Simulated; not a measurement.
Trial inputs on CdBr2

The reference input for the program (plane-wave DFT with PAW):

```yaml
crystal:
  lattice:
    - [1.9749999253, 1.1402667385, 6.22333]
    - [-1.9749999253, 1.1402667385, 6.22333]
    - [0.0, -2.2805334771, 6.22333]
  atoms:
    - { symbol: Cd, position: [0.0, 0.0, 0.0] }
    - { symbol: Br, position: [0.25, 0.25, 0.25] }
    - { symbol: Br, position: [0.75, 0.75, 0.75] }
basis:
  ecutwfc: 420
kpoints:
  mp_grid: { grid: [6, 6, 6] }
hamiltonian:
  xc: pbe
scf:
  occupations: { method: gaussian, width: 0.1 }
output:
  forces: true
  stress: true
  eigenvalues: true
```

Command:

```bash
dft run input.yaml --threads 1 --pin off --max-ram 1331MiB --backend cpu --events-out ev --progress --plain --runs-dir out
```

The run converges in 6 SCF iterations on 32 irreducible k-points: pressure 3.41 GPa, largest force 0.228 eV/Å, gap on the sampled k-points 2.87 eV.

Settings here are deliberately varied, not converged. Each trial's input is given as a difference from the reference's; energies are extrapolated to zero smearing where there is one, and pressure is positive in compression.

**Question.** Trial 1:

```diff
 basis:
-  ecutwfc: 420
+  ecutwfc: 220
 hamiltonian:
-  xc: pbe
+  xc: lda
 scf:
-  occupations: { method: gaussian, width: 0.1 }
+  occupations: { method: fixed }
+  mixing: { algorithm: broyden, beta: 0.11 }
+  initial_density: { chi_scale: 0, normalization: atom }
+  max_iter: 89
```

How does this run end?

**Answer.** The run converges in 12 SCF iterations on 32 irreducible k-points: pressure -1.50 GPa (unreliable at so low a cutoff), largest force 0.154 eV/Å (unreliable too), gap on the sampled k-points 2.62 eV. It warns that the cutoff lies under the recommended one, 420 eV for these potentials.

**Question.** Trial 2:

```diff
 kpoints:
-  mp_grid: { grid: [6, 6, 6] }
+  mp_grid: { grid: [3, 3, 3], shift: [0.5, 0.5, 0] }
 hamiltonian:
-  xc: pbe
+  xc: rpbe
 scf:
+  max_iter: 80
+  convergence: { dr2_threshold: "1e-11 eV" }
 output:
+  populations: true
+magnetization:
+  spin_polarized: true
+  initial_magnetization: 2.0
+  spin_locking: { lock_magnetization: hard }
```

How does this run end?

**Answer.** The run converges in 12 SCF iterations on 10 irreducible k-points: pressure 13.13 GPa, largest force 1.824 eV/Å, cell moment 2.00 μB. It warns that the mesh lowers the symmetry. Forces of RPBE on these PAW sets can be off by 10 %.

**Question.** Trial 3 (one atom moved):

```diff
 crystal:
   atoms:
-    - { symbol: Cd, position: [0.0, 0.0, 0.0] }
-    - { symbol: Br, position: [0.25, 0.25, 0.25] }
+    - { symbol: Cd, position: [0.0073082315, 0.0073082315, -0.0146164631] }
+    - { symbol: Br, position: [0.25, 0.25, 0.25], spin: 2.0 }
 kpoints:
-  mp_grid: { grid: [6, 6, 6] }
+  mp_grid: { grid: [3, 3, 3] }
 scf:
-  occupations: { method: gaussian, width: 0.1 }
+  occupations: { method: methfessel_paxton }
+  lower_state_search: "off"
+  mixing: { beta: 0.032 }
+  max_iter: 67
 output:
+  populations: true
+magnetization:
+  spin_polarized: true
```

What happens?

**Answer.** The run converges in 22 SCF iterations on 10 irreducible k-points: energy 29.3 meV per atom above the reference, pressure 3.90 GPa, largest force 0.259 eV/Å, gap on the sampled k-points 2.93 eV, cell moment 0.00 μB. It warns that the starting moments were lost; that the state wasn't tested for a lower one.

**Question.** Trial 4:

```diff
 crystal:
+  symmetry: { space_group: 225 }
 basis:
-  ecutwfc: 420
+  ecutwfc: 34.0
 scf:
+  max_iter: 90
```

What does the program give?

**Answer.** The program refuses the input:

```text
Error: YAML parse error: error: line 10 column 15: unknown field `space_group`, expected one of detect, time_reversal, analysis, tolerance, snap_tolerance, spin_inversion_symmetry
```

Next try, with these keys changed back:

```diff
 crystal:
-  symmetry: { space_group: 225 }
```

The run converges in 11 SCF iterations on 32 irreducible k-points: energy 646 eV per atom above the reference, pressure -1721 GPa (unreliable at so low a cutoff), largest force 11.684 eV/Å (unreliable too), no gap. It warns that the cutoff lies under the recommended one, 420 eV for these potentials.

**Question.** Trial 5 (one atom moved):

```diff
 crystal:
   atoms:
-    - { symbol: Cd, position: [0.0, 0.0, 0.0] }
+    - { symbol: Cd, position: [0.1265822833, -0.1265822833, 0.0], spin: 0.1 }
 kpoints:
-  mp_grid: { grid: [6, 6, 6] }
+  mp_grid: { grid: [3, 3, 3] }
 scf:
+  lower_state_search: "off"
+  convergence: { dr2_threshold: "1e-8 eV" }
 output:
+  populations: true
+magnetization:
+  spin_polarized: true
```

What does the program give?

**Answer.** The run converges in 12 SCF iterations on 10 irreducible k-points: energy 191 meV per atom above the reference, pressure 8.01 GPa, largest force 2.174 eV/Å, gap on the sampled k-points 2.95 eV, cell moment 0.00 μB. It warns that the starting moments were lost; that the SCF threshold is loose for the stress.

**Question.** Trial 6:

```diff
 basis:
-  ecutwfc: 420
+  ecutwfc: 500
+  xc_grid: 2
 hamiltonian:
-  xc: pbe
+  xc: r2scan
```

What happens?

**Answer.** The run converges in 6 SCF iterations on 32 irreducible k-points: pressure 2.06 GPa, largest force 0.126 eV/Å, gap on the sampled k-points 3.52 eV.

Wall-clock times with 3 atoms in the input, where recorded: LDA single point, 1.7 s; RPBE single point, 3.5 s; PBE single point (4 runs), 0.78 to 8.8 s each; r2SCAN single point, 5.8 s. They ran on one thread (processor not recorded). The times give a sense of scale, and aren't a controlled comparison. The program was a development build.
